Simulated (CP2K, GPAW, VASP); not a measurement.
One calculation of SiB6, 3 ways

```
Si B
1.0
     4.13000    0.00000    0.00000
     0.00000    4.13000    0.00000
     0.00000    0.00000    4.13000
Si B
1 6
Direct
  0.00000 0.00000 0.00000
  0.50000 0.50000 0.79000
  0.50000 0.50000 0.21000
  0.50000 0.79000 0.50000
  0.79000 0.50000 0.50000
  0.50000 0.21000 0.50000
  0.21000 0.50000 0.50000
```

Alike in all runs: task single point; functional PBE; k mesh 7 × 7 × 7; occupations gaussian, width 0.02 eV; no spin polarisation; no spin-orbit coupling. Pressure is positive in compression and, in plane waves, holds the error of the finite cutoff.

```csv
program and potentials,plane-wave cutoff (eV),notes,pressure (GPa),largest force (eV/Å)
"VASP, PBE PAW files B, Si, release 54, 520 eV",520,-,4.07,2.707
"GPAW, GPAW PAW data sets (gpaw-data 1.2.1)",800,-,3.85,2.677
"CP2K, POTENTIAL_UZH Si GTH-PBE-q4, B GTH-PBE-q3; TZVP-MOLOPT-PBE-GTH basis",-,atomic basis,3.13,2.639
```

Force on atom 2 (B), eV/Å:

```csv
program and potentials,x,y,z
"VASP, PBE PAW files B, Si, release 54, 520 eV",0.000,0.000,2.707
"GPAW, GPAW PAW data sets (gpaw-data 1.2.1)",0.000,0.000,2.677
"CP2K, POTENTIAL_UZH Si GTH-PBE-q4, B GTH-PBE-q3; TZVP-MOLOPT-PBE-GTH basis",0.000,0.000,2.639
```

The pressure spans 3.13 (CP2K, POTENTIAL_UZH Si GTH-PBE-q4, B GTH-PBE-q3; TZVP-MOLOPT-PBE-GTH basis) to 4.07 GPa (VASP, PBE PAW files B, Si, release 54, 520 eV). The atoms of the given cell lie far from their minimum at this level. Rows in atomic bases carry the error of their basis and grid, which can be large.

Differences between rows come from potentials, basis sets and numerical settings, since the functional is the same but for its coding. Runs on potential files found faulty are left out.

Wall-clock times with 7 atoms in the input: PBE single point in GPAW, 38 s on one thread of Arm Neoverse V1. The times give a sense of scale. The hosts were shared, so the times are rough.
